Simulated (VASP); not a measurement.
The system is LaTe.

```
La Te
1.0
     0.00000    3.21800    3.21800
     3.21800    0.00000    3.21800
     3.21800    3.21800    0.00000
La Te
1 1
Direct
  0.00000 0.00000 0.00000
  0.50000 0.50000 0.50000
```

| Item | Value |
| --- | --- |
| Program | VASP 6.6.1 |
| Task | relaxation of cell and atoms |
| Functional | PW91 |
| Potentials or basis | VASP PAW PBE potentials, release 64 (La, Te) |
| Cutoff | 600 eV |
| k mesh | 7 × 7 × 7 |
| Occupations | fermi-dirac, width 0.05 eV |
| Spin | no spin polarisation |

At the start: pressure 1.4 GPa; volume 33.32 Å³/atom.

Question: Where does the relaxation end?

Answer: Over 3 steps the energy falls by 3.6 meV/atom and the volume is 34.15 Å³/atom (+2.5 %); space group Fm-3m (No. 225, to 0.05 Å).

Step by step:
```csv
step,energy change (eV),largest force (eV/Å),pressure (GPa),volume (Å³)
1,0.0000,0.0000,1.43,66.65
2,-0.0032,0.0000,-0.99,69.56
3,-0.0071,0.0000,-0.01,68.29
```

Final structure:
```
La Te
1.0
     0.00000    3.24428    3.24428
     3.24428    0.00000    3.24428
     3.24428    3.24428    0.00000
La Te
1 1
Direct
  0.00000 0.00000 0.00000
  0.50000 0.50000 0.50000
```

Caveat: the PAW data sets were made with another functional, which shifts forces and pressure a little.

Timing: the PW91 cell relaxation behind this (2 atoms in its input) needed 67 s (wall time) on one MPI rank of Intel Xeon Platinum 8259CL (Skylake/Cascade Lake). Launch command: `mpirun -np 1 vasp_std > vasp.out`. The host was shared with other jobs.
